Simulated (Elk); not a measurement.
# Sb: the change of interstitial charge with volume per atom

Results calculated with Elk 11.2.3 patched, not measured. All-electron APW+lo DFT of a crystal at fixed atoms; charges and moments inside the muffin-tin spheres and between them, moments signed along the start.

Cell of the first row (space group Pm-3m, No. 221):
```
Sb
1.0
      3.0955     0.0000     0.0000
      0.0000     3.0955     0.0000
      0.0000     0.0000     3.0955
Sb
1
Direct
  0.00000 0.00000 0.00000
```

Settings of every row: method all-electron APW+lo; functional PBE; relativity scalar; k mesh 9x9x9; filling fermi-dirac; smearing width 0.0272 eV; radius times cutoff 8; density cutoff 16 1/bohr; wave l max 10; potential l max 7; inner l max 3; radial mesh scale 2; empty states per atom 8; radial step 4; loop limit 120; point nuclei yes; added local orbitals none.

Atom:
| element | start moment (sign of the seed field) | sphere radius (Å) |
| --- | --- | --- |
| Sb | 0 | 1.3759 |

Limits: no spin-orbit coupling on heavy atoms.

| row | volume per atom (Å³) | interstitial charge (electrons) |
| --- | --- | --- |
| 1 | 29.661 | 2.06774 |
| 2 | 29.977 | 2.076351 |
| 3 | 30.292 | 2.084659 |
| 4 | 30.923 | 2.100444 |
| 5 | 31.239 | 2.108012 |
| 6 | 31.554 | 2.115375 |
| 7 | 31.87 | ? |
| 8 | 32.186 | 2.129576 |
| 9 | 32.817 | 2.14301 |
| 10 | 33.132 | 2.149445 |
| 11 | 33.448 | 2.155698 |

Question: what interstitial charge should row 7 give?

Worked fit of interstitial charge. Take t = volume per atom − 32, in Å³. The shown rows have t = -2.339, -2.023, -1.708, -1.077, -0.761, -0.446, 0.186, 0.817, 1.132, 1.448. Least squares give interstitial charge = 2.1255499 + 0.02226351 × t − 0.00102545 × t² electrons; a straight line predicts inner rows, each left out in turn, worse (root mean square 0.0013 against 7.9e-05 electrons). The rows lie off it by -0.000125, 0.000037, 0.000127, 0.000061, -0.000002, -0.000041, -0.000079, -0.000045, 0.000007, 0.000061 (root mean square 7.1e-05 electrons). The withheld row has t = -0.13, so the fit gives 2.1255499 + 0.02226351 × (-0.13) − 0.00102545 × (-0.13)² = 2.122638 electrons.

The calculation gave 2.12258 electrons. The fit lies 0.000058 electrons (0.066 % of the column's range) above it; its largest miss of a shown row is 0.000127 electrons.

Run times: 11 timed runs behind this took 13 to 15 s of wall time each (median 14 s), on one thread of Arm Neoverse N1 (where recorded). Launch command of the longest: `OMP_NUM_THREADS=1 elk`. Some hosts were shared with other jobs, which can slow a run.
